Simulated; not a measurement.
In2Se3:

```xyz
5
Lattice="3.9754 0.0000 0.0000 1.9861 3.4440 0.0000 0.0164 0.0283 9.8641" Properties=species:S:1:pos:R:3 pbc="T T T"
In    3.9765    2.2985    1.8705
In    2.0014    1.1738    7.9936
Se    3.9893    2.3226    6.6715
Se    1.9886    1.1498    3.1926
Se    0.0000    0.0000    0.0000
```

The cell comes from a database or a generator and needn't be the stable form of this composition.

| Quantity | Value |
| --- | --- |
| Program | unnamed code |
| Task | relaxation of cell and atoms |
| Functional | LDA |
| Potentials or basis | built-in PAW |
| Cutoff | 420 eV (not typed: the program's choice for these potentials) |
| k mesh | 6 × 6 × 3 |
| Occupations | fermi-dirac, width 0.05 eV |
| Spin | no spin polarisation |

At the start: volume 27.01 Å³/atom.

Q: How do energy, volume and symmetry change on relaxing?

A: It ends after 8 steps and the volume is 24.33 Å³/atom (-9.9 %); space group P-3m1 (No. 164, to 0.05 Å).

The path:
| step | energy change (eV) | largest force (eV/Å) | volume (Å³) |
| --- | --- | --- | --- |
| 1 | 0.0000 | 0.1279 | 135.05 |
| 2 | -0.0534 | 0.1854 | 121.75 |
| 3 | -0.0952 | 0.0274 | 122.97 |
| 4 | -0.1030 | 0.0434 | 121.89 |
| 5 | -0.1045 | 0.0238 | 120.92 |
| 6 | -0.1052 | 0.0201 | 121.63 |
| 7 | -0.1052 | 0.0024 | 121.67 |
| 8 | -0.1029 | 0.0029 | 121.67 |

Final structure:
```cif
data_structure
_symmetry_space_group_name_H-M 'P 1'
_symmetry_Int_Tables_number 1
_cell_length_a 3.9197
_cell_length_b 3.9199
_cell_length_c 9.1432
_cell_angle_alpha 89.976
_cell_angle_beta 89.987
_cell_angle_gamma 60.003
_cell_volume 121.67
loop_
_atom_site_label
_atom_site_type_symbol
_atom_site_fract_x
_atom_site_fract_y
_atom_site_fract_z
_atom_site_occupancy
In1 In 0.66666 0.66648 0.19909 1
In2 In 0.33334 0.33352 0.80091 1
Se1 Se 0.66669 0.66703 0.65505 1
Se2 Se 0.33331 0.33297 0.34495 1
Se3 Se 0.00000 0.00000 0.00000 1
```

Caveat: the plane-wave basis is chosen anew once the cell has moved, so the energies of steps on either side of that aren't comparable; the PAW data sets come from PBE, with cores solved anew for the run's functional, which leaves a small shift of forces and pressure.

Cost: the LDA cell relaxation behind this (5 atoms in its input) took 73 s of wall time on 2 threads of Arm Neoverse V2, with a peak memory of 0.55 GiB. Launch command: `dft run input.yaml --threads 2 --pin off --max-ram 5632MiB --backend cpu --events-out ev --progress --plain --runs-dir out`. The host was shared, and the program was a development build.
